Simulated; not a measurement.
**BaSbPt under changes of volume**

One of the cells (30.036 Å³/atom); the others are scaled copies at fixed shape and fractional positions:

```xyz
3
Lattice="4.5680 0.0000 0.0000 -2.2840 3.9560 0.0000 0.0000 0.0000 4.9864" Properties=species:S:1:pos:R:3 pbc="T T T"
Pt    0.0000    2.6373    2.4932
Ba    0.0000    0.0000    0.0000
Sb    2.2840    1.3187    2.4932
```

The cell comes from a database or a generator and needn't be the stable form of this composition.

```yaml
Program: an electronic-structure code
Functional: PBE
Potentials_or_basis: built-in PAW
Cutoff: "420 eV (not typed: the program's choice for these potentials)"
k_mesh: 7 × 7 × 6
Occupations: fermi-dirac, width 0.05 eV
Spin: no spin polarisation
```

```csv
volume (Å³/atom),energy over the lowest point (meV/atom),pressure (GPa)
28.234,35.04,5.5
28.835,17.71,3.8
29.436,6.54,2.2
30.036,0.83,0.9
30.637,0.00,-0.4
31.238,3.49,-1.5
31.839,?,?
```

**Question.** What does the run at 31.839 Å³/atom give?

**Answer.** Energy over the lowest point 10.82 meV/atom; pressure -2.4 GPa.

Worked out: A Birch-Murnaghan fit of order 3 (a polynomial in V^(-2/3)) to the other rows has its minimum at 30.44 Å³/atom with B0 = V·E''(V) = 61 GPa and B' = 4.9 at fixed shape and positions, which overstates the stiffness. It gives 10.85 meV/atom at 31.839 Å³/atom, against the run's 10.82, and -dE/dV = -2.4 GPa, against -2.4.

Energies are extrapolated to zero smearing.

Time and hardware: 7 timed runs behind this (PBE single point; inputs of 3 atoms) needed 3.8 to 5.1 s of wall time each (median 4.1 s), on 2 threads of Arm Neoverse V2. Launch command: `dft run input.yaml --threads 2 --pin off --max-ram 5120MiB --backend cpu --events-out ev --progress --plain --runs-dir out`. The hosts were shared, and the program was a development build.
